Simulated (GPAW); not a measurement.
Runs of GPAW 26.7.0 on BN. It takes space group P6_3/mmc (No. 194, hexagonal). Conventional cell: a = 2.498 Å, b = 2.498 Å, c = 6.636 Å, α = 90.00°, β = 90.00°, γ = 120.00°. N (site symmetry -6m2) has 3 B at 1.44 Å as nearest neighbours. B (site symmetry -6m2) has 3 N at 1.44 Å as nearest neighbours. 

```tsv
task	level	potentials or basis	cell	band path	band points	optimizer	fmax	max steps	gap on the mesh (eV)	pressure (GPa)
band structure	PBE	PAW data sets generated in the run's folder for this functional, pw	as given	GMKGALHA,LM,KH	80	-	-	-	4.43	(a)
relaxation of cell and atoms	RPBE+D3	the program's PAW data sets (release 1.2.1) made for this functional, pw	relaxed	-	-	LBFGS	0.05 eV/Å	100	(b)	-0.7
band structure	RPBE	the program's PAW data sets (release 1.2.1) made for this functional, pw	as given	GMKGALHA,LM,KH	60	-	-	-	4.53	8.3
relaxation of cell and atoms	LDA	the program's PAW data sets (release 1.2.1) made for this functional, pw	relaxed	-	-	BFGS	0.02 eV/Å	40	4.21	0.0
```

Alike in all rows: no spin polarisation; k mesh 9 × 9 × 3; cutoff (eV) 800; smearing fermi-dirac 0.05 eV.

Estimate the missing entries.

(a) 4.3; (b) 4.49.

Caveats: the mesh misses the band edges, which the band path finds closer together (some runs); this functional lacks dispersion, which binds the layers, so the pressure and a relaxed spacing across them are unreliable (some runs); the real-space grid changes only in steps as the cell moves (some runs); an odd mesh through Γ misses points on the zone boundary, where band edges often lie (some runs).

Not every run made on this cell is shown here.

Wall times with 4 atoms in the input: RPBE band structure, 53 s; PBE band structure, 61 s; RPBE+D3 cell relaxation, 86 s; LDA cell relaxation, 1.8 min. They ran on one thread of Arm Neoverse V1 or Arm Neoverse V2. The times give a sense of scale, and aren't a controlled comparison. The hosts were shared with other jobs, which can slow a run.
